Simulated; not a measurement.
# Rb₃LuP₂O₈: O-17 NMR of the central transition

Cell: a Materials Project structure (computed, not necessarily an observed phase), taken as it stands.

Space group P-3m1 (No. 164); a = 5.6142, c = 8.0569 Å, γ = 120.00°.

```
site  Wyckoff  site symmetry       x       y       z
 Rb1       1b           -3m.  0.0000  0.0000  0.5000
 Rb2       2d            3m.  0.3333  0.6667  0.2555
  Lu       1a           -3m.  0.0000  0.0000  0.0000
   P       2d            3m.  0.3333  0.6667  0.7799
  O7       6i            .m.  0.6327  0.8164  0.8454
 O13       2d            3m.  0.3333  0.6667  0.5921
```

One atom of each set is listed.

Level of theory: DFT, PBE, plane waves and PAW, with spin–orbit coupling, 420 eV cutoff, Γ-centred 5×5×3 k-points, Fermi–Dirac smearing 0.02 eV.

O-17 has I = 5/2 and Q = -25.58 mb (Pyykkö 2018); at 28.2 T its Larmor frequency is ν₀ = 162.8 MHz. Only the quadrupole interaction is simulated: positions count from each site's isotropic chemical shift, and J coupling is left out, as are shift anisotropy and dipolar coupling, which fast spinning averages.

Problem. What does the O-17 spectrum (fast magic-angle spinning) show for each site?

Solution. 

| site | first shell | C_Q (MHz) | η | P_Q (MHz) | δ_QIS (ppm) | breadth (kHz) |
| --- | --- | --- | --- | --- | --- | --- |
| O7 | 1 P at 1.55 Å, 1 Lu at 2.18 Å, angle 165°; also 3 Rb at 2.93–3.31 Å | -5.39 | 0.02 | 5.39 | -6.58 | 2.31 |
| O13 | 1 P at 1.51 Å; also 4 Rb at 2.71–3.33 Å | -4.46 | 0.00 | 4.46 | -4.50 | 1.57 |

δ_QIS = −(ν_Q²/30ν₀²)[I(I+1) − 3/4](1 + η²/3) × 10⁶ ppm with ν_Q = 3|C_Q|/[2I(2I−1)]; it falls as 1/B₀² in ppm, and the breadth as 1/B₀ in kHz.

An axis of threefold or higher order runs through O13, so V_zz lies along it and η is zero. At O7 V_zz points along the shorter of its two bonds, to P (within 2°).

At this cell the PBE pressure is 5 GPa, so with PBE the cell would grow if it were relaxed. The entry's cell may itself be off. The largest force is 0.8 eV/Å, so the atoms aren't at the calculated equilibrium and relaxing them would move these values.

The run took 2.1 min of wall time (2.1 min of CPU time) and 1.5 GiB at its peak, on 1 thread of Intel Xeon 6975P-C (Granite Rapids) (x86_64; 48 cores open to the job, memory cap 2.5 GiB, no GPU), a shared host with a load of 0.6 a core.
